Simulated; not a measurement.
# CrIr3: convergence with k mesh

Input of the first run (k mesh 2 × 2 × 2); the others differ in this setting and in those tied to it:

Contents of input.yaml:

```yaml
crystal:
  lattice:
    - [3.8141374133, 0.0, 0.0]
    - [0.0, 3.8141374133, 0.0]
    - [0.0, 0.0, 3.8141374133]
  atoms:
    - { symbol: Ir, position: [0.5, 0.0, 0.5], spin: 0.6, spin_axis: [0.6, 0.0, 0.0] }
    - { symbol: Ir, position: [0.5, 0.5, 0.0], spin: 0.6, spin_axis: [0.6, 0.0, 0.0] }
    - { symbol: Ir, position: [0.0, 0.5, 0.5], spin: 0.6, spin_axis: [0.6, 0.0, 0.0] }
    - { symbol: Cr, position: [0.0, 0.0, 0.0], spin: 3.0, spin_axis: [3.0, 0.0, 0.0] }
hamiltonian:
  xc: r2scan
  pseudopotentials: { kind: paw_fr }
magnetization:
  noncollinear: true
  spin_orbit: true
kpoints:
  mp_grid: { grid: [2, 2, 2] }
scf:
  occupations: { method: methfessel_paxton, width: 0.1 }
output:
  forces: true
  stress: true
  eigenvalues: true
```

Potentials or basis: built-in PAW.

Command:

```sh
$ dft run input.yaml --threads 2 --pin off --max-ram 5632MiB --backend cpu --events-out ev --progress --plain --runs-dir out
```

The cell comes from a database or a generator and needn't be the stable form of this composition.

Hardware: 2 threads of Arm Neoverse V2, on a shared host.

Task: The values tried are 2 × 2 × 2, 3 × 3 × 3, 4 × 4 × 4, 5 × 5 × 5, 6 × 6 × 6, 8 × 8 × 8, 10 × 10 × 10, 11 × 11 × 11, loosest first. From which on does the pressure stay within 0.1 GPa of the tightest run that finished?

Result: From 8 × 8 × 8 on.

```
      k mesh  energy less the tightest run, at zero smearing (meV/atom)  pressure (GPa)  absolute moment (μB)  SCF cycles  CPU time (s)  peak memory (GiB)
   2 × 2 × 2                                                    -127.38           -4.73                  3.46          20            44               0.71
   3 × 3 × 3                                                      24.54            0.02                  4.26          28            60               0.71
   4 × 4 × 4                                                       3.66           -1.81                  3.58          19           110               0.79
   5 × 5 × 5                                                     -16.63           -2.21                  3.49          16            87               0.78
   6 × 6 × 6                                                       3.67           -1.40                  3.67          16           210               0.93
   8 × 8 × 8                                                      -0.45           -1.77                  3.54          16           380                1.1
10 × 10 × 10                                                       0.74           -1.79                  3.62          16           690                1.5
11 × 11 × 11                                                       0.00           -1.80                  3.56          16           610                1.5
```

Against the tightest run, the energy stays within 1 meV/atom from 8 × 8 × 8 on. Not settled before the last step: the absolute moment (to 0.02 μB). Meshes of other sizes hit other points, so gaps and Fermi surfaces needn't settle smoothly. The tightest run that finished is the yardstick and may itself not be fully converged.

Caveat, for the tightest run too: the magnetic or orbital state may not be the lowest; the PAW data sets come from PBE, with cores solved anew for the run's functional, which leaves a small shift of forces and pressure; the starting moments weren't kept.
